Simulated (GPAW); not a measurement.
# CdSe (F-43m) in GPAW: a series of runs

The runs below take CdSe through relaxation of cell and atoms, single point, with PBEsol, RPBE, revPBE, PBE.

Everything below comes from runs of GPAW 26.7.0. Logs are shortened: lines on timing, memory, paths and dates and some standing lists are left out, and cuts for length are marked. The log counts tension as positive stress, the text compression.

## (1) The crystal as given

The structure is cubic, space group F-43m (No. 216). The conventional cell has a = 6.141 Å, b = 6.141 Å, c = 6.141 Å, α = 90.00°, β = 90.00°, γ = 90.00°. Around Cd (site symmetry -43m) lie 4 Se at 2.66 Å. Se (site symmetry -43m) is surrounded by 4 Cd at 2.66 Å.

Measurements of this composition are mostly on another form, of space group No. 186.

## (2) Relaxation of cell and atoms, PBEsol

run.py

```python
from ase import Atoms
from ase.filters import FrechetCellFilter
from ase.io import write
from ase.optimize import FIRE
from gpaw import GPAW, PW, setup_paths

setup_paths.insert(0, '.')

atoms = Atoms(['Cd', 'Se'],
              cell=[[0.0, 3.0702711986, 3.0702711986],
                    [3.0702711986, 0.0, 3.0702711986],
                    [3.0702711986, 3.0702711986, 0.0]],
              scaled_positions=[[0.0, 0.0, 0.0],
                                [0.25, 0.25, 0.25]],
              pbc=True)

calc = GPAW(mode=PW(600),
            xc='PBEsol',
            kpts={'size': (8, 8, 8), 'gamma': True},
            occupations={'name': 'fermi-dirac', 'width': 0.05},
            nbands=18,
            convergence={'density': 1e-05, 'forces': 0.0001},
            maxiter=150,
            txt='gpaw.txt')
atoms.calc = calc
opt = FIRE(FrechetCellFilter(atoms), trajectory='relax.traj', logfile='-')
done = opt.run(fmax=0.01, steps=100)
calc.write('gs.gpw')
write('result.traj', atoms)
print('Converged:', done)
print('Cell:', atoms.cell.cellpar().round(4))
print('Volume:', round(atoms.get_volume(), 4))
print(atoms.get_scaled_positions().round(5))
```

Potentials or basis: PAW data sets generated in the run's folder for this functional, pw.

Started as:

```console
gpaw-setup -f PBEsol Cd Se
OMP_NUM_THREADS=1 python run.py
```

gpaw.txt:

```text
__  _  _
 | _ |_)|_||  |
 |__||  | ||/\| - 26.7.0

Input parameters:
  mode=PW(ecut=600.0),
  convergence={'density': 1e-05, 'forces': 0.0001},
  kpts=MonkhorstPack(size=(8, 8, 8), gamma=True),
  maxiter=150,
  nbands=18,
  occupations=Occupations(name='fermi-dirac', width=0.05),
  xc=XC(name='PBEsol')

Diagonalizing LCAO Hamiltonian
Converting LCAO to pw mode

            Se

       Cd

Atoms  # Å, Bohr magnetons
|   | symbol |        x |        y |        z |    initial magnetic moments |
|---|--------|----------|----------|----------|-----------------------------|
| 0 |     Cd | 0.000000 | 0.000000 | 0.000000 | ( 0.0000,  0.0000,  0.0000) |
| 1 |     Se | 1.535136 | 1.535136 | 1.535136 | ( 0.0000,  0.0000,  0.0000) |

Unit cell  # Å
| periodic |        x |        y |        z |  lengths |    angles |
|----------|----------|----------|----------|----------|-----------|
|      yes | 0.000000 | 3.070271 | 3.070271 | 4.342019 | 60.000000 |
|      yes | 3.070271 | 0.000000 | 3.070271 | 4.342019 | 60.000000 |
|      yes | 3.070271 | 3.070271 | 0.000000 | 4.342019 | 60.000000 |
[... 217 lines left out ...]
Gap: 0.421 eV
Transition (v -> c):
  (s=0, k=0, n=8, [0.00, 0.00, 0.00]) -> (s=0, k=0, n=9, [0.00, 0.00, 0.00])
No difference between direct/indirect transitions

Stress tensor  # eV/Ang^3
|         x |        y |         z |
|-----------|----------|-----------|
|  0.009893 | 0.000000 | -0.000000 |
|  0.000000 | 0.009893 |  0.000000 |
| -0.000000 | 0.000000 |  0.009893 |

Forces  # eV/Ang
|       x |       y |        z |
|---------|---------|----------|
| 0.00000 | 0.00000 | -0.00000 |  # Cd   0
| 0.00000 | 0.00000 | -0.00000 |  # Se   1

Interpolating wave functions to new cell

            Se
[... 235 lines left out ...]
Stress tensor  # eV/Ang^3
|        x |        y |        z |
|----------|----------|----------|
| 0.008671 | 0.000000 | 0.000000 |
| 0.000000 | 0.008671 | 0.000000 |
| 0.000000 | 0.000000 | 0.008671 |

Forces  # eV/Ang
|       x |        y |       z |
|---------|----------|---------|
| 0.00000 |  0.00000 | 0.00000 |  # Cd   0
| 0.00000 | -0.00000 | 0.00000 |  # Se   1

Interpolating wave functions to new cell

            Se

       Cd

Atoms  # Å, Bohr magnetons
|   | symbol |        x |        y |         z |    initial magnetic moments |
|---|--------|----------|----------|-----------|-----------------------------|
| 0 |     Cd | 0.000000 | 0.000000 | -0.000000 | ( 0.0000,  0.0000,  0.0000) |
| 1 |     Se | 1.528835 | 1.528835 |  1.528835 | ( 0.0000,  0.0000,  0.0000) |

Unit cell  # Å
| periodic |        x |         y |        z |  lengths |    angles |
|----------|----------|-----------|----------|----------|-----------|
|      yes | 0.000000 |  3.057670 | 3.057670 | 4.324198 | 60.000000 |
|      yes | 3.057670 | -0.000000 | 3.057670 | 4.324198 | 60.000000 |
|      yes | 3.057670 |  3.057670 | 0.000000 | 4.324198 | 60.000000 |

Number of symmetries: 24
Symmetry operations  # r_c * U_cc + t_c -> r_c
|    | kind |            matrix            |
|----|------|------------------------------|
|  0 |  E   |  1, 0, 0,  0, 1, 0,  0, 0, 1 |
|  1 |  σ   |  1, 0, 0,  0, 0, 1,  0, 1, 0 |
|  2 |  σ   |  1, 0,-1,  0, 1,-1,  0, 0,-1 |
|  3 |  C3  |  1, 0,-1,  0, 0,-1,  0, 1,-1 |
|  4 |  C3  |  1,-1, 0,  0,-1, 1,  0,-1, 0 |
|  5 |  σ   |  1,-1, 0,  0,-1, 0,  0,-1, 1 |
|  6 |  σ   |  0, 1, 0,  1, 0, 0,  0, 0, 1 |
|  7 |  C3  |  0, 1, 0,  0, 0, 1,  1, 0, 0 |
|  8 |  C2  |  0, 1,-1,  1, 0,-1,  0, 0,-1 |
[... 226 lines left out ...]
Atoms  # Å, Bohr magnetons
|   | symbol |        x |        y |         z |    initial magnetic moments |
|---|--------|----------|----------|-----------|-----------------------------|
| 0 |     Cd | 0.000000 | 0.000000 | -0.000000 | ( 0.0000,  0.0000,  0.0000) |
| 1 |     Se | 1.523367 | 1.523367 |  1.523367 | ( 0.0000,  0.0000,  0.0000) |

Unit cell  # Å
| periodic |         x |         y |         z |  lengths |    angles |
|----------|-----------|-----------|-----------|----------|-----------|
|      yes | -0.000000 |  3.046735 |  3.046735 | 4.308734 | 60.000000 |
[... 752 lines left out ...]
|      yes | -0.000000 |  3.034830 | 3.034830 | 4.291898 | 60.000000 |
|      yes |  3.034830 | -0.000000 | 3.034830 | 4.291898 | 60.000000 |
|      yes |  3.034830 |  3.034830 | 0.000000 | 4.291898 | 60.000000 |

Number of symmetries: 24
Symmetry operations  # r_c * U_cc + t_c -> r_c
|    | kind |            matrix            |
|----|------|------------------------------|
|  0 |  E   |  1, 0, 0,  0, 1, 0,  0, 0, 1 |
|  1 |  σ   |  1, 0, 0,  0, 0, 1,  0, 1, 0 |
|  2 |  σ   |  1, 0,-1,  0, 1,-1,  0, 0,-1 |
|  3 |  C3  |  1, 0,-1,  0, 0,-1,  0, 1,-1 |
|  4 |  C3  |  1,-1, 0,  0,-1, 1,  0,-1, 0 |
|  5 |  σ   |  1,-1, 0,  0,-1, 0,  0,-1, 1 |
|  6 |  σ   |  0, 1, 0,  1, 0, 0,  0, 0, 1 |
|  7 |  C3  |  0, 1, 0,  0, 0, 1,  1, 0, 0 |
|  8 |  C2  |  0, 1,-1,  1, 0,-1,  0, 0,-1 |
[... 205 lines left out ...]
Stress tensor  # eV/Ang^3
|         x |         y |         z |
|-----------|-----------|-----------|
| -0.000803 |  0.000000 | -0.000000 |
|  0.000000 | -0.000803 | -0.000000 |
| -0.000000 | -0.000000 | -0.000803 |

Forces  # eV/Ang
|       x |        y |        z |
|---------|----------|----------|
| 0.00000 |  0.00000 | -0.00000 |  # Cd   0
| 0.00000 | -0.00000 |  0.00000 |  # Se   1

Interpolating wave functions to new cell

            Se
[... 234 lines left out ...]
Stress tensor  # eV/Ang^3
|         x |         y |         z |
|-----------|-----------|-----------|
| -0.000714 |  0.000000 |  0.000000 |
|  0.000000 | -0.000714 |  0.000000 |
|  0.000000 |  0.000000 | -0.000714 |

Forces  # eV/Ang
|        x |        y |       z |
|----------|----------|---------|
| -0.00000 | -0.00000 | 0.00000 |  # Cd   0
| -0.00000 |  0.00000 | 0.00000 |  # Se   1

Interpolating wave functions to new cell

            Se

       Cd

Atoms  # Å, Bohr magnetons
|   | symbol |        x |         y |         z |    initial magnetic moments |
|---|--------|----------|-----------|-----------|-----------------------------|
| 0 |     Cd | 0.000000 | -0.000000 | -0.000000 | ( 0.0000,  0.0000,  0.0000) |
| 1 |     Se | 1.517725 |  1.517725 |  1.517725 | ( 0.0000,  0.0000,  0.0000) |

Unit cell  # Å
| periodic |         x |        y |        z |  lengths |    angles |
|----------|-----------|----------|----------|----------|-----------|
|      yes | -0.000000 | 3.035449 | 3.035449 | 4.292774 | 60.000000 |
|      yes |  3.035449 | 0.000000 | 3.035449 | 4.292774 | 60.000000 |
|      yes |  3.035449 | 3.035449 | 0.000000 | 4.292774 | 60.000000 |

Number of symmetries: 24
Symmetry operations  # r_c * U_cc + t_c -> r_c
|    | kind |            matrix            |
|----|------|------------------------------|
|  0 |  E   |  1, 0, 0,  0, 1, 0,  0, 0, 1 |
|  1 |  σ   |  1, 0, 0,  0, 0, 1,  0, 1, 0 |
|  2 |  σ   |  1, 0,-1,  0, 1,-1,  0, 0,-1 |
|  3 |  C3  |  1, 0,-1,  0, 0,-1,  0, 1,-1 |
|  4 |  C3  |  1,-1, 0,  0,-1, 1,  0,-1, 0 |
|  5 |  σ   |  1,-1, 0,  0,-1, 0,  0,-1, 1 |
|  6 |  σ   |  0, 1, 0,  1, 0, 0,  0, 0, 1 |
|  7 |  C3  |  0, 1, 0,  0, 0, 1,  1, 0, 0 |
|  8 |  C2  |  0, 1,-1,  1, 0,-1,  0, 0,-1 |
[... 205 lines left out ...]
Stress tensor  # eV/Ang^3
|         x |         y |         z |
|-----------|-----------|-----------|
| -0.000598 | -0.000000 |  0.000000 |
| -0.000000 | -0.000598 | -0.000000 |
|  0.000000 | -0.000000 | -0.000598 |

Forces  # eV/Ang
|       x |       y |        z |
|---------|---------|----------|
| 0.00000 | 0.00000 |  0.00000 |  # Cd   0
| 0.00000 | 0.00000 | -0.00000 |  # Se   1

Interpolating wave functions to new cell

            Se

       Cd

Atoms  # Å, Bohr magnetons
|   | symbol |        x |         y |         z |    initial magnetic moments |
|---|--------|----------|-----------|-----------|-----------------------------|
| 0 |     Cd | 0.000000 | -0.000000 | -0.000000 | ( 0.0000,  0.0000,  0.0000) |
| 1 |     Se | 1.517930 |  1.517930 |  1.517930 | ( 0.0000,  0.0000,  0.0000) |

Unit cell  # Å
| periodic |         x |        y |        z |  lengths |    angles |
|----------|-----------|----------|----------|----------|-----------|
|      yes | -0.000000 | 3.035860 | 3.035860 | 4.293355 | 60.000000 |
|      yes |  3.035860 | 0.000000 | 3.035860 | 4.293355 | 60.000000 |
|      yes |  3.035860 | 3.035860 | 0.000000 | 4.293355 | 60.000000 |

Number of symmetries: 24
Symmetry operations  # r_c * U_cc + t_c -> r_c
|    | kind |            matrix            |
|----|------|------------------------------|
|  0 |  E   |  1, 0, 0,  0, 1, 0,  0, 0, 1 |
|  1 |  σ   |  1, 0, 0,  0, 0, 1,  0, 1, 0 |
|  2 |  σ   |  1, 0,-1,  0, 1,-1,  0, 0,-1 |
|  3 |  C3  |  1, 0,-1,  0, 0,-1,  0, 1,-1 |
|  4 |  C3  |  1,-1, 0,  0,-1, 1,  0,-1, 0 |
|  5 |  σ   |  1,-1, 0,  0,-1, 0,  0,-1, 1 |
|  6 |  σ   |  0, 1, 0,  1, 0, 0,  0, 0, 1 |
|  7 |  C3  |  0, 1, 0,  0, 0, 1,  1, 0, 0 |
|  8 |  C2  |  0, 1,-1,  1, 0,-1,  0, 0,-1 |
[... 205 lines left out ...]
Stress tensor  # eV/Ang^3
|         x |         y |         z |
|-----------|-----------|-----------|
| -0.000464 | -0.000000 | -0.000000 |
| -0.000000 | -0.000464 | -0.000000 |
| -0.000000 | -0.000000 | -0.000464 |

Forces  # eV/Ang
|        x |       y |        z |
|----------|---------|----------|
|  0.00000 | 0.00000 |  0.00000 |  # Cd   0
| -0.00000 | 0.00000 | -0.00000 |  # Se   1

Interpolating wave functions to new cell

            Se

       Cd

Atoms  # Å, Bohr magnetons
|   | symbol |        x |         y |         z |    initial magnetic moments |
|---|--------|----------|-----------|-----------|-----------------------------|
| 0 |     Cd | 0.000000 | -0.000000 | -0.000000 | ( 0.0000,  0.0000,  0.0000) |
| 1 |     Se | 1.518160 |  1.518160 |  1.518160 | ( 0.0000,  0.0000,  0.0000) |

Unit cell  # Å
| periodic |         x |         y |         z |  lengths |    angles |
|----------|-----------|-----------|-----------|----------|-----------|
|      yes | -0.000000 |  3.036321 |  3.036321 | 4.294006 | 60.000000 |
|      yes |  3.036321 | -0.000000 |  3.036321 | 4.294006 | 60.000000 |
|      yes |  3.036321 |  3.036321 | -0.000000 | 4.294006 | 60.000000 |

Number of symmetries: 24
Symmetry operations  # r_c * U_cc + t_c -> r_c
|    | kind |            matrix            |
|----|------|------------------------------|
|  0 |  E   |  1, 0, 0,  0, 1, 0,  0, 0, 1 |
|  1 |  σ   |  1, 0, 0,  0, 0, 1,  0, 1, 0 |
|  2 |  σ   |  1, 0,-1,  0, 1,-1,  0, 0,-1 |
|  3 |  C3  |  1, 0,-1,  0, 0,-1,  0, 1,-1 |
|  4 |  C3  |  1,-1, 0,  0,-1, 1,  0,-1, 0 |
|  5 |  σ   |  1,-1, 0,  0,-1, 0,  0,-1, 1 |
|  6 |  σ   |  0, 1, 0,  1, 0, 0,  0, 0, 1 |
|  7 |  C3  |  0, 1, 0,  0, 0, 1,  1, 0, 0 |
|  8 |  C2  |  0, 1,-1,  1, 0,-1,  0, 0,-1 |
[... 212 lines left out ...]
Forces  # eV/Ang
|        x |        y |        z |
|----------|----------|----------|
|  0.00000 |  0.00000 |  0.00000 |  # Cd   0
| -0.00000 | -0.00000 | -0.00000 |  # Se   1

# Writing to gs.gpw (mode='')
```

Run time: 2.2 min. Hardware: 1 thread of Arm Neoverse V1, shared host; peak memory 0.26 GiB.

Results:

```yaml
Free_energy: -6.3779 eV
Relaxed_volume: 27.99 Å³/atom
Relaxed_cell: a = 4.294 Å, b = 4.294 Å, c = 4.294 Å, α = 60.00°, β = 60.00°, γ = 60.00°
Space_group_after_relaxing_to_0.05_Å: F-43m (No. 216)
Energy_gained_by_relaxing: 4.6 meV/atom
Ionic_steps: 11
Pressure_after_relaxing: 0.1 GPa
Band_gap_on_the_k_mesh: 0.48 eV, direct
```

Step by step:
| step | energy change (eV) | largest force (eV/Å) | pressure (GPa) | volume (Å³) |
| --- | --- | --- | --- | --- |
| 1 | 0.0000 | 0.0000 | -1.59 | 57.88 |
| 2 | -0.0023 | 0.0000 | -1.39 | 57.64 |
| 3 | -0.0057 | 0.0000 | -1.01 | 57.17 |
| 4 | -0.0085 | 0.0000 | -0.48 | 56.56 |
| 5 | -0.0092 | 0.0000 | 0.14 | 55.89 |
| 6 | -0.0092 | 0.0000 | 0.14 | 55.89 |
| 7 | -0.0092 | 0.0000 | 0.13 | 55.90 |
| 8 | -0.0092 | 0.0000 | 0.11 | 55.92 |
| 9 | -0.0092 | 0.0000 | 0.10 | 55.94 |
| 10 | -0.0093 | 0.0000 | 0.07 | 55.96 |
| 11 | -0.0093 | 0.0000 | 0.05 | 55.99 |

Final structure:
```yaml
crystal:
  lattice:
    - [0.00000, 3.03632, 3.03632]
    - [3.03632, 0.00000, 3.03632]
    - [3.03632, 3.03632, 0.00000]
  atoms:
    - { symbol: Cd, position: [0.00000, 0.00000, 0.00000] }
    - { symbol: Se, position: [0.25000, 0.25000, 0.25000] }
```

Levels at points of the mesh, in eV from the valence-band top:
```csv
k point,band 6,band 7,band 8,band 9,band 10,band 11,band 12,band 13
"(0.00, 0.00, 0.00)",-7.50,0.00,0.00,0.00,0.48,5.84,5.84,5.84
"(0.50, 0.50, 0.00)",-7.14,-4.15,-1.91,-1.91,2.99,3.69,8.96,10.14
"(0.50, 0.50, 0.50)",-7.20,-4.48,-0.77,-0.77,2.29,6.36,6.36,7.27
```

Caveat: the real-space grid changes only in steps as the cell moves.

## (3) Relaxation of cell and atoms, RPBE, target pressure 20 GPa, at which the enthalpy is minimised

run.py, as its differences from that of step 2:

```diff
@@ -4,5 +4,4 @@
 from ase.optimize import FIRE
-from gpaw import GPAW, PW, setup_paths
-
-setup_paths.insert(0, '.')
+from ase.units import GPa
+from gpaw import GPAW, PW
 
@@ -17,3 +16,3 @@
 calc = GPAW(mode=PW(600),
-            xc='PBEsol',
+            xc='RPBE',
             kpts={'size': (8, 8, 8), 'gamma': True},
@@ -25,4 +24,4 @@
 atoms.calc = calc
-opt = FIRE(FrechetCellFilter(atoms), trajectory='relax.traj', logfile='-')
-done = opt.run(fmax=0.01, steps=100)
+opt = FIRE(FrechetCellFilter(atoms, scalar_pressure=20 * GPa), trajectory='relax.traj', logfile='-')
+done = opt.run(fmax=0.02, steps=40)
 calc.write('gs.gpw')
```

Potentials or basis: the program's PAW data sets (release 1.2.1) made for this functional, pw.

Started as:

```console
OMP_NUM_THREADS=1 python run.py
```

It took 4 min on 1 thread of Arm Neoverse V1, shared host; peak memory 0.3 GiB.

The run converged. Its results:

* Free energy: -4.3729 eV
* Relaxed volume: 23.63 Å³/atom
* Relaxed cell: a = 4.058 Å, b = 4.058 Å, c = 4.058 Å, α = 60.00°, β = 60.00°, γ = 60.00°
* Space group after relaxing (to 0.05 Å): F-43m (No. 216)
* Energy change on relaxing (the enthalpy is what falls): +332.0 meV/atom
* Ionic steps: 19
* Pressure after relaxing: 19.9 GPa
* Band gap on the k mesh: 1.11 eV, direct

The path:
| step | energy change (eV) | largest force (eV/Å) | pressure (GPa) | volume (Å³) |
| --- | --- | --- | --- | --- |
| 1 | 0.0000 | 0.0000 | 2.98 | 57.88 |
| 2 | 0.0699 | 0.0000 | 5.69 | 55.28 |
| 3 | 0.3093 | 0.0000 | 12.12 | 50.87 |
| 4 | 0.8434 | 0.0000 | 23.51 | 45.94 |
| 5 | 0.8307 | 0.0000 | 23.25 | 46.02 |
| 6 | 0.8066 | 0.0000 | 22.77 | 46.19 |
| 7 | 0.7733 | 0.0000 | 22.10 | 46.43 |
| 8 | 0.7336 | 0.0000 | 21.29 | 46.72 |
| 9 | 0.6910 | 0.0000 | 20.42 | 47.05 |
| 10 | 0.6485 | 0.0000 | 19.55 | 47.39 |
| 11 | 0.6488 | 0.0000 | 19.55 | 47.39 |
| 12 | 0.6496 | 0.0000 | 19.57 | 47.38 |
| 13 | 0.6506 | 0.0000 | 19.59 | 47.37 |
| 14 | 0.6520 | 0.0000 | 19.62 | 47.36 |
| 15 | 0.6537 | 0.0000 | 19.66 | 47.35 |
| 16 | 0.6557 | 0.0000 | 19.70 | 47.33 |
| 17 | 0.6579 | 0.0000 | 19.74 | 47.31 |
| 18 | 0.6607 | 0.0000 | 19.80 | 47.29 |
| 19 | 0.6639 | 0.0000 | 19.87 | 47.26 |

Final structure:
```cif
data_structure
_symmetry_space_group_name_H-M 'P 1'
_symmetry_Int_Tables_number 1
_cell_length_a 4.0584
_cell_length_b 4.0584
_cell_length_c 4.0584
_cell_angle_alpha 60.000
_cell_angle_beta 60.000
_cell_angle_gamma 60.000
_cell_volume 47.26
loop_
_atom_site_label
_atom_site_type_symbol
_atom_site_fract_x
_atom_site_fract_y
_atom_site_fract_z
_atom_site_occupancy
Cd1 Cd 0.00000 0.00000 0.00000 1
Se1 Se 0.25000 0.25000 0.25000 1
```

Levels at points of the mesh, in eV from the valence-band top:
| k point | band 6 | band 7 | band 8 | band 9 | band 10 | band 11 | band 12 | band 13 |
| --- | --- | --- | --- | --- | --- | --- | --- | --- |
| (0.00, 0.00, 0.00) | -8.08 | 0.00 | 0.00 | 0.00 | 1.11 | 5.91 | 5.91 | 5.91 |
| (0.50, 0.50, 0.00) | -7.53 | -4.91 | -2.54 | -2.54 | 2.91 | 3.92 | 10.15 | 11.35 |
| (0.50, 0.50, 0.50) | -7.62 | -5.51 | -1.04 | -1.04 | 2.69 | 6.48 | 6.48 | 7.96 |

Caveat: the real-space grid changes only in steps as the cell moves; the volume moved by over 15 % at a fixed basis, so the end points are rough. As with any semilocal functional, this RPBE gap is likely too small.

[end of part 1 of 2]
